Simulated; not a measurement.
A 6-atom cell of SO2 from a published structure, relaxed with r2SCAN+rVV10: the symmetry is Aea2 (No. 41, orthorhombic); a = 5.855 Å, b = 5.790 Å, c = 5.991 Å in the conventional setting, 16.92 Å³ an atom. S has 2 O at 1.44 Å; O has 1 S at 1.44 Å. The primitive cell holds 6 atoms in 101.55 Å³. No spin polarisation; the structure comes from an open crystallographic database, the properties from the calculation.

Computed values: PBE gives a gap of 2.54 eV and PBE0 (25 % exact exchange) 4.87 eV; one over PBE's mean ε∞ is 0.389. HSE06 (4×4×4) gives a least gap of 4.08 eV and a least direct gap of 4.87 eV.

What is the density?
The cell holds 2 S, 4 O: M = 2×32.060 + 4×15.999 = 128.12 u in V = 101.55 Å³. ρ = 1.66054 × M/V = 1.66054 × 128.12/101.55 = 2.095 g/cm³, for the static r2SCAN+rVV10 lattice.

Taking the gap as linear in the share of unscreened exchange, estimate the gap of the hybrid whose share is 1/ε∞.
The slope is (4.87 − 2.54)/0.25 = 9.32 eV per unit share, so E_g ≈ 2.54 + 9.32 × 0.389 = 6.17 eV. The run with that share gives 6.20 eV (4×4×4 mesh), +0.03 eV from the straight line.

At what wavelength does absorption set in by HSE06, excitons left aside?
λ = 1239.84 eV nm/E: 304 nm for the least gap, where it needs phonons and is weak, and 255 nm for direct transitions. That lies in the ultraviolet, so by this gap the crystal is transparent to visible light.

The meshes of the hybrids are coarse, so their gaps aren't converged to the digits shown.
